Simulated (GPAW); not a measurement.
Runs of GPAW 26.7.0 on TaC. Symmetry: Fm-3m, No. 225, cubic system. Conventional cell: a = 4.446 Å, b = 4.446 Å, c = 4.446 Å, α = 90.00°, β = 90.00°, γ = 90.00°. Ta (site symmetry m-3m) is surrounded by 6 C at 2.22 Å. Around C (site symmetry m-3m) lie 6 Ta at 2.22 Å. 

| task | level | potentials or basis | spin | k mesh | cutoff (eV) | maxiter | band path | band points | spin axis theta (degrees) | spin axis phi (degrees) | grid spacing | other keys | pressure (GPa) | V0 of scaled cells (Å³/atom) | B0 (GPa) |
| --- | --- | --- | --- | --- | --- | --- | --- | --- | --- | --- | --- | --- | --- | --- | --- |
| band structure | BP86 | PAW data sets generated in the run's folder for this functional, pw | SOC, no magnetisation | 8 × 8 × 8 | 800 | 150 | GXWKGLUWLK,UX | 60 | 0 | 0 | - | - | 7.8 | - | - |
| equation of state | PBE | GPAW PAW data sets (gpaw-data 1.2.1), fd | off | 8 × 8 × 8 | - | 150 | - | - | - | - | 0.16 Å | - | - | (b) | 323 |
| equation of state | PBEsol+D4 | PAW data sets generated in the run's folder for this functional, pw | off | 8 × 8 × 8 | 800 | 150 | - | - | - | - | - | - | - | (a) | 349 |
| single point | PBE | GPAW PAW data sets (gpaw-data 1.2.1), pw | off | 13 × 13 × 13 | 800 | 75 | - | - | - | - | - | several, not listed | 7.3 | - | - |
| equation of state | LDA | PAW data sets generated in the run's folder for this functional, pw | off | 8 × 8 × 8 | 800 | 150 | - | - | - | - | - | - | - | 10.73 | 358 |

Alike in all rows: cell as given; smearing fermi-dirac 0.05 eV.

**Question.** Estimate the missing entries.

**Answer.** (a) 10.88; (b) 11.23.

Caveats: spin-orbit coupling was added after a scalar SCF, so levels and gaps hold it while energy, forces, pressure and moments don't (some runs).

Wall-clock times with 2 atoms in the input: BP86 band structure, 36 s; PBE single point, 39 s; LDA equation of state, 1.7 min; PBEsol+D4 equation of state, 2 min; PBE equation of state, 2.5 min. They ran on one thread of Arm Neoverse V1. The times give a sense of scale, and aren't a controlled comparison. The hosts were shared, so the times are rough.
